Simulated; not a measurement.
The system is Mo2N.

```
Mo N
1.0
    -2.10000    2.10000    4.00000
     2.10000   -2.10000    4.00000
     2.10000    2.10000   -4.00000
Mo N
4 2
Direct
  0.74200 0.74200 0.00000
  0.49200 0.99200 0.50000
  0.00800 0.50800 0.50000
  0.25800 0.25800 0.00000
  0.75000 0.25000 0.50000
  0.00000 0.00000 0.00000
```

Base run:

```yaml
Program: an electronic-structure code
Functional: r2SCAN
Potentials_or_basis: built-in PAW
Cutoff: "500 eV (not typed: the program's choice for these potentials)"
k_mesh: 9 × 9 × 9
Occupations: fermi-dirac, width 0.05 eV
Spin: no spin polarisation
Hubbard_terms: Mo d U = 4 eV
```

Its results: band gap on the k mesh none (metal or under the smearing width); pressure 8.9 GPa; largest force 0.917 eV/Å.

The run is repeated on the same cell with these changes: hubbard terms from Mo d U = 4 eV to Mo d U = 5 eV. What comes out?

Band gap on the k mesh none (metal or under the smearing width); pressure 10.0 GPa; largest force 1.086 eV/Å.

Caveats: U without spin polarisation on a metal has little footing; the PAW data sets come from PBE, with cores solved anew for the run's functional, which leaves a small shift of forces and pressure; forces of over 1 eV/Å show positions far from the minimum, so gaps and moduli don't describe the material at rest (some runs).

Of two timed runs behind this (inputs of 6 atoms), the shorter took 57 s of wall time and the longer 58 s, on 2 threads of Arm Neoverse V1. Launch command: `dft run input.yaml --threads 2 --pin off --max-ram 5632MiB --backend cpu --events-out ev --progress --plain --runs-dir out`. The hosts were shared with other jobs. The program was a development build.
